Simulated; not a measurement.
# Ba₂NaReO₆: reading a single point

```
Na Ba Re O
1.0
     0.00000    4.16636    4.16636
     4.16636    0.00000    4.16636
     4.16636    4.16636    0.00000
Na Ba Re O
1 2 1 6
Cartesian
  4.1664 4.1664 4.1664
  2.0832 2.0832 2.0832
  6.2495 6.2495 6.2495
  0.0000 0.0000 0.0000
  1.8665 4.1664 4.1664
  4.1664 1.8665 4.1664
  6.4662 4.1664 4.1664
  4.1664 6.4662 4.1664
  4.1664 4.1664 1.8665
  4.1664 4.1664 6.4662
```

The numbers come from plane-wave PAW DFT: PBE, no spin polarisation, 420 eV, 5×5×5 Γ-centred k points, gaussian occupations (width 0.0768 eV). Nothing was relaxed.

Which orbitals make up the band edges?

Within 0.7 eV of the edges, the states project mainly on O p (97 %) below the gap and on Re d (50 %) and O p (37 %) above it.

What do density and ELF say about some of the short contacts?

Re–O at 1.87 Å: least valence density 1.25 e/Å³ and ELF 0.31 there. Na–O at 2.30 Å: least valence density 0.15 e/Å³ and ELF 0.03 there, a closed-shell (ionic or weak) contact. Ba–O at 2.95 Å: least valence density 0.13 e/Å³ and ELF 0.07 there, a closed-shell (ionic or weak) contact. Both are smooth PAW fields, read partly inside the augmentation spheres.

What does the stress say?

The pressure is 4.0 GPa (compression positive), so with the atoms held at these fractions the cell would first expand; the forces are large, so a full relaxation may end otherwise.

Is there a gap, and of what kind?

The gap is 2.14 eV, indirect (the least direct gap found is 2.19 eV). A semilocal functional usually gives too small a gap.

How is the charge shared?

Bader charges in e: Ba +1.59, Na +0.86, Re +2.99, O -1.17. In the mean Re gives up most and O takes most.

Origin: a database entry at a rescaled volume. Caveats: no spin-orbit coupling, which can shift this gap by tenths of an eV.

Cost: the run behind this (10 atoms in its input) needed 69 s on one thread (processor not recorded). The program was a development build.
